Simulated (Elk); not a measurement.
The system is K2Se.

```
Se K
1.0
     0.00000    3.83800    3.83800
     3.83800    0.00000    3.83800
     3.83800    3.83800    0.00000
Se K
1 2
Direct
  0.00000 0.00000 0.00000
  0.75000 0.75000 0.75000
  0.25000 0.25000 0.25000
```

Base run:

| Property | Result |
| --- | --- |
| Program | Elk 11.2.3 (patched build) |
| Functional | PBEsol |
| Potentials or basis | APW+lo |
| rgkmax | 8 |
| k mesh | 6 × 6 × 6 |
| Occupations | fermi-dirac, width 0.05 eV |
| Spin | no spin polarisation |

Its results: band gap on the k mesh 2.06 eV, indirect (least direct gap 2.20 eV).

**Question.** The run is repeated on the same cell with these changes: functional from PBEsol to LDA. What comes out?

**Answer.** Band gap on the k mesh 1.90 eV, indirect (least direct gap 2.04 eV).

Wall-clock times with 3 atoms in the input: LDA band structure, 9.8 s; PBEsol band structure, 11 s. They ran on 8 threads of Arm Neoverse V2. This isn't a like-for-like benchmark. The hosts were shared with other jobs, which can slow a run.
